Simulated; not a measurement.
# ZrBr under changes of volume

One of the cells (24.861 Å³/atom); the others are scaled copies at fixed shape and fractional positions:

```
CELL_PARAMETERS angstrom
1.75155 1.01126 9.35700
-1.75155 1.01126 9.35700
0.00000 -2.02252 9.35700
ATOMIC_POSITIONS crystal
Zr 0.79080 0.79080 0.79080
Zr 0.20920 0.20920 0.20920
Br 0.60830 0.60830 0.60830
Br 0.39170 0.39170 0.39170
```

| Property | Result |
| --- | --- |
| Program | unnamed code |
| Functional | PBE |
| Potentials or basis | built-in PAW |
| Cutoff | 420 eV (not typed: the program's choice for these potentials) |
| k mesh | 9 × 9 × 9 |
| Occupations | fermi-dirac, width 0.05 eV |
| Spin | no spin polarisation |

```csv
volume (Å³/atom),energy over the lowest point (meV/atom),pressure (GPa),largest force (eV/Å)
23.369,52.41,8.2,0.873
23.866,?,?,?
24.363,14.60,4.1,0.612
24.861,4.69,2.3,0.594
25.358,0.00,0.7,0.579
25.855,0.03,-0.7,0.568
26.352,4.32,-2.0,0.559
```

Question: What does the run at 23.866 Å³/atom give?

Answer: Energy over the lowest point 30.30 meV/atom; pressure 6.1 GPa; largest force 0.661 eV/Å.

Worked out: A Birch-Murnaghan fit of order 3 (a polynomial in V^(-2/3)) to the other rows has its minimum at 25.60 Å³/atom with B0 = V·E''(V) = 74 GPa and B' = 4.2 at fixed shape and positions, which overstates the stiffness. It gives 30.30 meV/atom at 23.866 Å³/atom, against the run's 30.30, and -dE/dV = 6.1 GPa, against 6.1.

Energies are extrapolated to zero smearing.

Time and hardware: 7 timed runs behind this (PBE single point; inputs of 4 atoms) needed 4.9 to 8.4 s of wall time each (median 6.4 s), on 2 threads of Arm Neoverse V1. Launch command: `dft run input.yaml --threads 2 --pin off --max-ram 5120MiB --backend cpu --events-out ev --progress --plain --runs-dir out`. The hosts were shared with other jobs. The program was a development build.
